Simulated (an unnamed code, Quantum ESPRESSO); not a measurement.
## Moving the pressure in PdCu3

The cell as given:

```
Pd Cu
1.0
     3.69000    0.00000    0.00000
     0.00000    3.69000    0.00000
     0.00000    0.00000    3.69000
Pd Cu
1 3
Direct
  0.00000 0.00000 0.00000
  0.50000 0.50000 0.00000
  0.50000 0.00000 0.50000
  0.00000 0.50000 0.50000
```

Kept alike: task relaxation of cell and atoms; functional PBEsol; k mesh 7 × 7 × 7; occupations fermi-dirac, width 0.05 eV; no spin polarisation. Program: Quantum ESPRESSO, GBRV 1.5 PBEsol, cutoff 871 eV. The mesh is that of the run's cell of 4 atoms. No spin-orbit coupling.

```csv
"pressure, P (GPa)",volume (Å³/atom)
0,12.240
2,12.105
5,11.919
10,11.642
20,11.181
30,10.809
```

The relaxations keep at least the cell's symmetry (Pm-3m). For a metal such a mesh leaves the last digits unconverged. The runs follow the start's structure, whether or not it is the stable one at these pressures. P is the pressure aimed at, which the runs meet within some hundredths to tenths of a GPa.

The volume falls from 12.240 to 10.809 Å³/atom between 0 and 30 GPa. The volume falls ever more slowly, since the solid stiffens under load. At the pressures aimed at, which the runs meet within some tenths of a GPa, the step from 0 to 5 GPa gives a mean bulk modulus near 188 GPa, the last step 296 GPa. A twin series (unnamed code, all-electron LAPW, scalar-relativistic) moves it by -1.4210 between 0 and 30, against -1.4310 Å³/atom here.

PdCu3 becomes markedly harder to compress over the range, with the mean bulk modulus rising from near 188 GPa in the first 5 GPa to 296 GPa in the last step. The loss of volume per unit pressure shrinks in every interval, so nothing in the series points to an abrupt collapse.

The stiffening is what one expects of a close-packed metal with full or nearly full d shells. Compression raises the kinetic energy of the sp electrons and pushes the d shells and ion cores into stronger overlap, so the repulsion grows faster than the bonding can offset it. In this ordered cubic arrangement every atom sits on a site fixed by symmetry, and the Pd–Cu and Cu–Cu nearest-neighbour distances are equal and shrink together. The larger Pd atom therefore cannot relieve its size mismatch by internal displacements.

The close match with the all-electron volume change suggests that the treatment of the cores matters little for the compression. The volumes alone do not show how the resistance divides between Pd–Cu and Cu–Cu contacts.

Wall-clock times with 4 atoms in the input: PBEsol cell relaxation in the unnamed code (2 runs), 31 to 33 s each on 2 threads. They ran on Arm Neoverse V2. The times give a sense of scale. The hosts were shared, so the times are rough. The unnamed code was a development build. The version of Quantum ESPRESSO was 7.5.
